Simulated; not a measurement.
Runs of the program on LuNiC2. Symmetry: Amm2, No. 38, orthorhombic system. Conventional cell: a = 3.448 Å, b = 4.457 Å, c = 5.914 Å, α = 90.00°, β = 90.00°, γ = 90.00°. Around Lu (site symmetry mm2) lie 8 C at 2.56 to 2.60 Å and 6 Ni at 2.88 to 2.89 Å. Ni (site symmetry mm2) has 4 C at 1.91 to 1.96 Å as nearest neighbours. Around C (site symmetry m) lie 1 C at 1.37 Å. The cell is a database's computed one.

```tsv
fixed moment (μB)	pressure (GPa)	moment (μB)	largest force (eV/Å)
1.5	0.5	1.50	0.71
1.2	-0.4	1.20	0.50
0.8	(a)	0.80	0.31
2.0	2.9	2.00	1.21
0.5	(b)	0.50	0.19
```

Alike in all rows: task single point; level PBEsol; potentials or basis built-in PAW; spin collinear, ferromagnetic start; cell as given; k mesh 7 × 6 × 6; cutoff (eV) 420; smearing fermi-dirac 0.05 eV.

**Question.** Fill in the values left out.

**Answer.** (a) -1.6; (b) -2.0.

Caveats: the total moment is fixed, so each spin has its own Fermi level; the PAW data sets come from PBE, with cores solved anew for the run's functional, which leaves a small shift of forces and pressure; the thresholds are loose for stress; forces of over 1 eV/Å show positions far from the minimum, so gaps and moduli don't describe the material at rest (some runs).

Time and hardware: 5 timed runs behind this (PBEsol single point; inputs of 4 atoms) took 4.5 to 5.7 s of wall time each (median 5.3 s), on 2 threads of AMD EPYC 9R45 (Zen 5). Launch command: `dft run input.yaml --threads 2 --pin off --max-ram 5632MiB --backend cpu --events-out ev --progress --plain --runs-dir out`. The hosts were shared with other jobs. The program was a development build.
